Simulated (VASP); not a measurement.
The system is NiH2O2.

```
Ni O H
1.0
     3.12680    0.00000    0.00000
    -1.56340    2.70789    0.00000
     0.00000    0.00000    4.60600
Ni O H
1 2 2
Direct
  0.00000 0.00000 0.00000
  0.66667 0.33333 0.78470
  0.33333 0.66667 0.21530
  0.66667 0.33333 0.54630
  0.33333 0.66667 0.45370
```

* Program: VASP 6.6.1
* Task: single point
* Functional: PBE
* Potentials or basis: VASP PAW PBE potentials, release 64 (Ni, O, H)
* Cutoff: 520 eV
* k mesh: 10 × 10 × 6
* Occupations: fermi-dirac, width 0.05 eV
* Spin: collinear spin, ferromagnetic start
* Starting moments: [1.0, 0.0, 0.0, 0.0, 0.0] μB

On this cell: pressure -7.2 GPa; largest force 3.787 eV/Å; net moment 2.00 μB per cell; site moments Ni +1.59; O +0.17; H +0.00 μB; band gap on the k mesh 0.91 eV, indirect (least direct gap 1.31 eV).

The same run follows on a disturbed copy (atoms moved at random, drawn with an rms of 0.05 Å):

```
CELL_PARAMETERS angstrom
3.12680 0.00000 0.00000
-1.56340 2.70789 0.00000
0.00000 0.00000 4.60600
ATOMIC_POSITIONS crystal
Ni 0.01360 0.01748 0.00620
O 0.66943 0.33305 0.77650
O 0.34382 0.67672 0.20834
H 0.65335 0.32993 0.55675
H 0.34118 0.66382 0.44521
```

Q: What changes?

A: The energy moves by -43.6 meV/atom; pressure -3.5 GPa; largest force 3.963 eV/Å; net moment 2.00 μB per cell; site moments Ni +1.59; O +0.16, +0.17; H +0.01, +0.00 μB; band gap on the k mesh 0.96 eV, indirect (least direct gap 1.34 eV).

Forces in eV/Å, atoms in the order of the input:
```
Ni  -0.011 -0.332 -0.673
O   -0.088  0.193 -1.455
O    0.047 -0.008  3.963
H    0.155  0.001  1.532
H   -0.103  0.146 -3.367
```

Stress tensor (GPa, compression positive):
```
  4.61  -0.28  -0.86
 -0.28   4.53   0.27
 -0.86   0.27 -19.72
```

Caveats: a cell with one magnetic atom can't hold antiferromagnetic order, which such compounds often take; forces of over 1 eV/Å show positions far from the minimum, so gaps and moduli don't describe the material at rest (some runs).

A k mesh can miss the band edges.

Of two timed runs behind this (PBE single point; inputs of 5 atoms), the shorter took 70 s of wall time and the longer 5 min, on one MPI rank of Intel Xeon Platinum 8559C (Emerald Rapids). Launch command: `mpirun -np 1 vasp_std > vasp.out`. The hosts were shared, so the times are rough.
